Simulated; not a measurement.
# Cu3Pd: properties at the relaxed cell

An exercise on one series of results from a longer session: the logs are not shown, and one member is left open.

Computed with an electronic-structure code (DFT PBE, scalar-relativistic, plane waves, PAW, unless a step's input says otherwise).

1 further run of the same task is left out (set aside as unsound or not needed).

## The system as given

The structure is cubic, space group Pm-3m (No. 221). The conventional cell has a = 3.719 Å, b = 3.719 Å, c = 3.719 Å, α = 90.00°, β = 90.00°, γ = 90.00°. Cu (site symmetry 4/mmm) is surrounded by 8 Cu at 2.63 Å and 4 Pd at 2.63 Å. Around Pd (site symmetry m-3m) lie 12 Cu at 2.63 Å.

As a file:

```xyz
4
Lattice="3.7195 0.0000 0.0000 0.0000 3.7195 0.0000 0.0000 0.0000 3.7195" Properties=species:S:1:pos:R:3 pbc="T T T"
Cu    0.0000    1.8597    1.8597
Cu    1.8597    0.0000    1.8597
Cu    1.8597    1.8597    0.0000
Pd    0.0000    0.0000    0.0000
```

This cell was relaxed beforehand with the same method: volume 12.86 Å³/atom, gap on the mesh none (metal).

The first run:

The input, input.yaml:

```yaml
crystal:
  lattice:
    - [3.7194921253, 0.0, 0.0]
    - [0.0, 3.7194921253, 0.0]
    - [0.0, 0.0, 3.7194921253]
  atoms:
    - { symbol: Cu, position: [0.0, 0.5, 0.5] }
    - { symbol: Cu, position: [0.5, 0.0, 0.5] }
    - { symbol: Cu, position: [0.5, 0.5, 0.0] }
    - { symbol: Pd, position: [0.0, 0.0, 0.0] }
basis:
  ecutwfc: 420
kpoints:
  mp_grid: { grid: [12, 12, 12] }
  band_path:
    path:
      - [[0.0, 0.0, 0.0], [0.0, 0.5, 0.0], [0.5, 0.5, 0.0], [0.0, 0.0, 0.0], [0.5, 0.5, 0.5], [0.0, 0.5, 0.0]]
      - [[0.5, 0.5, 0.5], [0.5, 0.5, 0.0]]
    npoints: 14
hamiltonian:
  xc: pbe
scf:
  occupations: { method: gaussian, width: 0.1 }
  n_extra_bands: 10
output:
  forces: true
  stress: true
  eigenvalues: true
  populations: true
  dos: { projected: true, de: 0.02, nscf_kmesh: { grid: [18, 18, 18] } }
  bader: true
  write_density: true
  write_potential: true
  elf: true
  volumetric_format: npy
```

Launch:

```console
$ dft run input.yaml --threads 1 --pin off --max-ram 2560MiB --backend cpu --events-out ev --progress --plain --runs-dir out
```

Among the steps run: Electronic structure at the relaxed geometry; Back to the database's cell; Volume × 0.97; The cell scaled to 1.03 of its volume; Volume × 0.94; The cell scaled to 1.06 of its volume; Point at V/V0 = 0.91; Point at V/V0 = 1.10; Volume × 0.88.

One of the session's tables, all rows but one given; the rest of the session is left out.

It belongs to the step «Equation of state». 

```
volume (Å³/atom)  energy above the lowest point (meV/atom)  pressure (GPa)
          11.321                                     111.7           26.42
          11.707                                      58.6           17.90
          12.093                                         ?               ?
          12.479                                       5.7            4.91
          12.864                                       0.0            0.02
          13.250                                       5.0           -4.03
          13.636                                      18.9           -7.39
          14.151                                      48.6          -11.00
```

**Question.** Estimate the row for volume (Å³/atom) = 12.093.

Worked estimate for «energy above the lowest point (meV/atom)». A straight line through the neighbours (11.707, 58.6) and (12.479, 5.7) gives 58.6 + (5.7 − 58.6) × (12.093 − 11.707) / (12.479 − 11.707) = 32.1; a parabola fitted to 4 rows on both sides gives 24.2.

As computed: energy above the lowest point (meV/atom): 24.4; pressure (GPa): 10.81. In «energy above the lowest point (meV/atom)» the line misses by +7.7 and the parabola by -0.2.

To keep in mind: The projections leave out shells that the potentials don't hold, such as empty d states.

Wall times with 4 atoms in the input, where recorded: PBE single point (9 runs), 7.1 to 59 s each; PBE cell relaxation, 49 s. They ran on one thread of Arm Neoverse V2. The times give a sense of scale, and aren't a controlled comparison. The hosts were shared, so the times are rough. The program was a development build.
